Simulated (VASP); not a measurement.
Runs of VASP 6.6.1 on CsH. The structure is cubic, space group Pm-3m (No. 221). Conventional cell: a = 3.818 Å, b = 3.818 Å, c = 3.818 Å, α = 90.00°, β = 90.00°, γ = 90.00°. Around Cs (site symmetry m-3m) lie 8 H at 3.31 Å. H (site symmetry m-3m) is surrounded by 8 Cs at 3.31 Å. The cell comes from a database or a generator and needn't be the stable form of this composition.

```tsv
task	level	potentials or basis	spin	cell	k mesh	cutoff (eV)	smearing	ions in elastic constants	grid for exact exchange (PRECFOCK)	exchange at q = 0	other keys	gap on the mesh (eV)	pressure (GPa)
single point	PBE	VASP PAW PBE potentials, release 64 (Cs_sv, H)	off	as given	7 × 7 × 7	520	fermi-dirac 0.05 eV	-	-	-	-	3.05	0.4
band structure	PBE+dDsC	VASP PAW PBE potentials, release 64 (Cs_sv, H)	off	as given	7 × 7 × 7	520	fermi-dirac 0.05 eV	-	-	-	PREC = Normal; ALGO = VeryFast; AMIX = 0.2; BMIX = 0.0001; …	-	-0.5
single point	PBE	VASP PAW PBE potentials, release 64 (Cs_sv_GW, H_GW)	off	as given	4 × 4 × 4	400	gaussian 0.02 eV	-	-	-	-	2.66	0.0
density of states	TPSS+TS	VASP PAW PBE potentials, release 64 (Cs_sv, H)	off	as given	7 × 7 × 7	520	tetrahedron	-	-	-	LASPH = no; ALGO = Conjugate	3.38	(b)
single point	RPBE	VASP PAW PBE potentials, release 64 (Cs_sv_GW, H_GW)	off	as given	7 × 7 × 7	550	gaussian 0.05 eV	-	-	-	-	3.27	1.6
single point	PBE	VASP PAW PBE potentials, release 64 (Cs_sv, H)	off	as given	17 × 17 × 17	900	fermi-dirac 0.05 eV	-	-	-	-	2.72	0.5
optical spectrum	PBEsol+D3	VASP PAW PBE potentials, release 64 (Cs_sv, H_h)	off	as given	7 × 7 × 7	900	fermi-dirac 0.05 eV	-	-	-	-	2.86	-1.1
single point	PBE	VASP PAW PBE potentials, release 64 (Cs_sv, H)	off	as given	9 × 9 × 9	900	gaussian 0.02 eV	-	-	-	-	2.90	0.4
relaxation of cell and atoms	B3LYP+D3(BJ)	VASP PAW PBE potentials, release 64 (Cs_sv, H)	off	relaxed	4 × 4 × 4	600	gaussian 0.1 eV	-	Fast	default	LASPH = no; NBANDS = 29	4.24	0.1
single point	LDA	VASP PAW LDA potentials, release 64 (Cs_sv, H)	off	as given	7 × 7 × 7	520	gaussian 0.02 eV	-	-	-	-	(a)	(c)
```

Fill in the values left out.

(a) 2.73; (b) -22.2; (c) -1.9.

Caveats: spin-orbit coupling is left out, which moves the levels of the heavy elements; an odd mesh through Γ misses points on the zone boundary, where band edges often lie (some runs); the PAW data sets were made with another functional, which shifts forces and pressure a little (some runs); so large a pressure means that the cell lies far from this level's equilibrium, or that cutoff or potentials fall short (some runs); the potentials were made for another functional, which shifts forces and pressure (some runs); spectra need much finer meshes, so this one isn't converged (some runs); independent-particle spectra lack excitons (some runs).

A k mesh can miss the band edges, and the runs leave out spin-orbit coupling on Cs.

Timing: 10 timed runs behind this (inputs of 2 atoms) needed 5.5 s to 8.9 min of wall time each (median 18 s), on one MPI rank of various AMD EPYC and Intel Xeon processors. Of these: LDA single point, 5.9 s; RPBE single point, 13 s; PBE single point (4 runs), 5.5 s to 2.6 min each; B3LYP+D3(BJ) cell relaxation, 8.9 min. Launch command of the longest: `mpirun -np 1 vasp_std > vasp.out`. This isn't a like-for-like benchmark. The hosts were shared, so the times are rough.
